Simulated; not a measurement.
Input file:

```yaml
crystal:
  lattice:
    - [3.9485495348, 0.0, -0.0423123542]
    - [0.0, 4.0400623009, 0.0]
    - [-0.0423123542, 0.0, 4.093238106]
  atoms:
    - { symbol: Mg, position: [0.0, 0.0436567398, 0.0] }
    - { symbol: Pd, position: [0.0, 0.5668300831, 0.5] }
    - { symbol: Pd, position: [0.5, 0.4875418143, 0.0] }
    - { symbol: Pd, position: [0.5, -0.0980286372, 0.5] }
basis:
  ecutwfc: 420
kpoints:
  mp_grid: { grid: [10, 10, 10] }
hamiltonian:
  xc: pbe
scf:
  occupations: { method: gaussian, width: 0.1 }
output:
  forces: true
  stress: true
  eigenvalues: true
```

Launched with
```bash
dft run input.yaml --threads 1 --pin off --max-ram 1331MiB --backend cpu --events-out ev --progress --plain --runs-dir out
```

The calculation used an electronic-structure code, DFT PBE, scalar-relativistic, plane waves, PAW.

From the run's log, abridged (iterations and final results):

```
SCF iter   1: F=—  HF=-22843.016794 eV  |F-HF|=—  |Δ(HF+E_count)|=         —  Δρ=9.11e-3  dr2=3.59e-2  ethr=1.77e-3  ⟨swp⟩=5.5  Hψ=46372  notcnv=0  defer=184
SCF iter   2: F=—  HF=-22843.012687 eV  |F-HF|=—  |Δ(HF+E_count)|=   4.11e-3  Δρ=3.56e-3  dr2=5.98e-3  ethr=5.61e-5  ⟨swp⟩=1.0  Hψ=14664  notcnv=0  defer=211
SCF iter   3: F=—  HF=-22843.011993 eV  |F-HF|=—  |Δ(HF+E_count)|=   6.94e-4  Δρ=8.20e-4  dr2=4.64e-4  ethr=9.34e-6  ⟨swp⟩=1.0  Hψ=11622  notcnv=0  defer=211
SCF iter   4: F=—  HF=-22843.011955 eV  |F-HF|=—  |Δ(HF+E_count)|=   3.85e-5  Δρ=1.85e-4  dr2=3.43e-5  ethr=7.25e-7  ⟨swp⟩=1.6  Hψ=13997  notcnv=0  defer=211
SCF iter   5: F=—  HF=-22843.011977 eV  |F-HF|=—  |Δ(HF+E_count)|=   2.21e-5  Δρ=6.35e-5  dr2=4.71e-6  ethr=5.37e-8  ⟨swp⟩=2.4  Hψ=17329  notcnv=0  defer=211
SCF iter   6: F=—  HF=-22843.011976 eV  |F-HF|=—  |Δ(HF+E_count)|=   7.31e-7  Δρ=1.73e-5  dr2=2.10e-7  ethr=7.36e-9  ⟨swp⟩=2.5  Hψ=16762  notcnv=0  defer=211
SCF iter   7: F=-22843.011976 eV  HF=-22843.011976 eV  |F-HF|=3.27e-8  |Δ(HF+E_count)|=   2.04e-8  Δρ=6.78e-6  dr2=4.35e-8  ethr=1.56e-10  ⟨swp⟩=7.8  Hψ=45119  notcnv=0
SCF 1 converged in 7 iterations: F = -22843.011976 eV  dr2 = 4.35e-8
SCF converged after 7 iterations
Free energy (F): -22843.011976 eV
Harris-Foulkes:  -22843.011976 eV  (|F-HF|=3.27e-8)
Internal energy: -22842.985243 eV  (E = F + TS)
E sigma→0 (E₀):  -22842.998610 eV
Entropy (-TS):   -0.026733 eV (-6.683 meV/atom)
Fermi energy:    15.116943 eV
--- Per-component energies (eV) ---
  E_band       = -912.502276
  E_kinetic    = 1623.675608
  E_local      = -7772.184371  (includes V_loc(G=0)·N_el)
  E_nonlocal   = 747.355184
  E_hartree    = 3091.184720
  E_xc         = -536.412784
  E_vxc        = -674.045592  (∫ρ·V_xc dr)
  E_paw        = -11544.969861  (= ΣΔE_a)
  E_vpaw       = -1019.669293  (= ΣTr[D̂ρ^β])
  E_aug_tail   = 0.000585  (compensation charges beyond the density's cutoff)
  E_ewald      = -8451.634324
  E_smearing   = -0.026733  (= −TS)
--- Forces (eV/Å), atoms counted from 1 ---
  atom   1  Mg     0.00000000    -0.24826492     0.00000000
  atom   2  Pd     0.00000000    -3.18376879     0.00000000
  atom   3  Pd     0.00000000    -0.63658567     0.00000000
  atom   4  Pd     0.00000000     4.06863899     0.00000000
--- Stress (GPa, compression-positive) ---
       16.144161       0.000000       0.633257
        0.000000       4.403918       0.000000
        0.633257       0.000000      -0.301814
  P = ⅓ Tr σ = 6.7488 GPa (67.488 kbar)
--- Band table (eV; the first three rows and the last of 312) ---
  k-point 0: bands = ["-68.9609", "-68.8440", "-68.5991", "-59.9265", "-35.0695", "-34.7647", "-34.6584", "-34.5338", "-34.4962", "-34.4834", "-34.3528", "-34.3270", "-34.2854", "-26.6854", "-26.6819", "-26.6783", "8.3046", "10.1633", "10.8010", "10.8998", "10.9652", "11.2098", "11.3925", "13.1332", "13.3149", "13.5750", "13.7610", "14.0813", "14.7615", "14.9049", "15.0716", "15.1540", "17.3506", "18.0155", "18.5435", "21.7004", "22.4451", "23.7424", "26.4550"]
  k-point 1: bands = ["-68.9608", "-68.8440", "-68.5992", "-59.9265", "-35.0691", "-34.7643", "-34.6564", "-34.5345", "-34.4956", "-34.4834", "-34.3526", "-34.3282", "-34.2874", "-26.6855", "-26.6819", "-26.6783", "8.4073", "10.2156", "10.8292", "10.8910", "10.9861", "11.2619", "11.4549", "13.1079", "13.2736", "13.5493", "13.7731", "13.9442", "14.7074", "14.8412", "15.0194", "15.0523", "16.8225", "18.2880", "18.7478", "21.8149", "22.8112", "23.9385", "26.1869"]
  k-point 2: bands = ["-68.9606", "-68.8440", "-68.5995", "-59.9265", "-35.0681", "-34.7634", "-34.6509", "-34.5364", "-34.4941", "-34.4837", "-34.3519", "-34.3313", "-34.2929", "-26.6858", "-26.6820", "-26.6783", "8.7082", "10.3632", "10.8734", "10.9114", "11.0423", "11.3970", "11.6276", "13.0515", "13.1626", "13.4669", "13.5830", "13.7929", "14.4900", "14.6487", "14.8941", "14.9480", "15.7452", "18.9674", "19.2665", "22.0319", "23.1439", "24.8805", "25.4088"]
  k-point 311: bands = ["-68.9218", "-68.8821", "-68.6001", "-59.9265", "-34.9886", "-34.9391", "-34.6322", "-34.5393", "-34.4973", "-34.4420", "-34.3335", "-34.3115", "-34.2981", "-26.6859", "-26.6823", "-26.6791", "10.0672", "10.5545", "10.6696", "10.8916", "11.7631", "12.3773", "12.7417", "13.2138", "13.3171", "13.5424", "13.5688", "13.6423", "14.4342", "14.6757", "15.2334", "15.5435", "15.8386", "16.0558", "16.3589", "19.4931", "19.7285", "20.0184", "20.3412"]
```

Self-consistency was reached.

Time and hardware: the PBE single point behind this (4 atoms in its input) took 56 s on one thread (processor not recorded). The program was a development build.
